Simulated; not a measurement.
ZnCu: computed DOS

```
CELL_PARAMETERS angstrom
2.92055 0.00000 0.00000
0.00000 2.92055 0.00000
0.00000 0.00000 2.92055
ATOMIC_POSITIONS crystal
Zn 0.50000 0.50000 0.50000
Cu 0.00000 0.00000 0.00000
```

The cell is the one relaxed in the Materials Project (mp-987), not relaxed further here; entries there can be hypothetical.

Level of theory: DFT, r2SCAN, all-electron LAPW, scalar-relativistic.

Sampling and basis: a Γ-centred 12×12×12 k mesh, Fermi–Dirac smearing of 0.05 eV, basis error target 1 meV/atom, no spin polarisation.

Task: Where is the centre of the filled Zn 3d states between -14 eV and the top of the filled states?

Result: -7.53 eV from the Fermi level.

Task: Tabulate the density of states.

Result: States per eV and cell, averaged over 0.4 eV, from -11.0 to 4.4 eV, with energies (bin centres) from the Fermi level; empty bins are left out. The partial columns, the largest 4 alone, are projections on Löwdin-orthogonalised atomic shells (those that the program's projection atoms carry: the occupied ones and, for some elements, an empty d or f shell; other empty shells have no column), summed over atoms of an element. Weights on diffuse s and p shells depend on that basis and aren't pure angular character.
```tsv
E (eV)	total	Zn 3d	Cu 3d	Zn 4s	Cu 4s
-10.9	0.02	0.00	0.00	0.01	0.01
-10.5	0.09	0.00	0.00	0.04	0.05
-10.1	0.14	0.00	0.00	0.06	0.07
-9.7	0.19	0.00	0.00	0.09	0.09
-9.3	0.24	0.02	0.00	0.11	0.11
-8.9	0.33	0.05	0.01	0.14	0.13
-8.5	0.71	0.32	0.02	0.20	0.17
-8.1	6.13	5.36	0.19	0.26	0.29
-7.7	11.43	10.96	0.28	0.10	0.05
-7.3	6.86	6.57	0.11	0.09	0.06
-6.9	0.67	0.40	0.04	0.11	0.11
-6.5	0.50	0.16	0.06	0.13	0.14
-6.1	0.50	0.11	0.09	0.14	0.14
-5.7	0.55	0.09	0.15	0.18	0.12
-5.3	0.82	0.11	0.32	0.29	0.07
-4.9	1.08	0.11	0.61	0.26	0.07
-4.5	0.79	0.05	0.51	0.08	0.11
-4.1	2.51	0.10	2.00	0.07	0.21
-3.7	5.67	0.18	5.23	0.04	0.08
-3.3	6.06	0.09	5.78	0.05	0.04
-2.9	7.13	0.15	6.75	0.10	0.07
-2.5	1.23	0.02	1.00	0.09	0.05
-2.1	0.50	0.01	0.26	0.06	0.07
-1.7	0.90	0.01	0.44	0.08	0.21
-1.3	0.76	0.01	0.27	0.09	0.17
-0.9	0.65	0.01	0.18	0.09	0.14
-0.5	0.58	0.01	0.13	0.09	0.12
-0.1	0.51	0.01	0.09	0.08	0.10
0.3	0.47	0.01	0.06	0.07	0.08
0.7	0.41	0.00	0.05	0.06	0.06
1.1	0.36	0.00	0.03	0.05	0.05
1.5	0.32	0.00	0.02	0.04	0.04
1.9	0.26	0.00	0.01	0.03	0.03
2.3	0.25	0.00	0.02	0.06	0.03
2.7	0.44	0.00	0.04	0.15	0.09
3.1	0.60	0.01	0.04	0.17	0.15
3.5	0.74	0.01	0.03	0.17	0.16
3.9	0.73	0.01	0.03	0.14	0.14
4.3	0.64	0.00	0.02	0.10	0.11
```

The run behind this (2 atoms in its input) took 15 s on one thread (processor not recorded). The program was a development build.
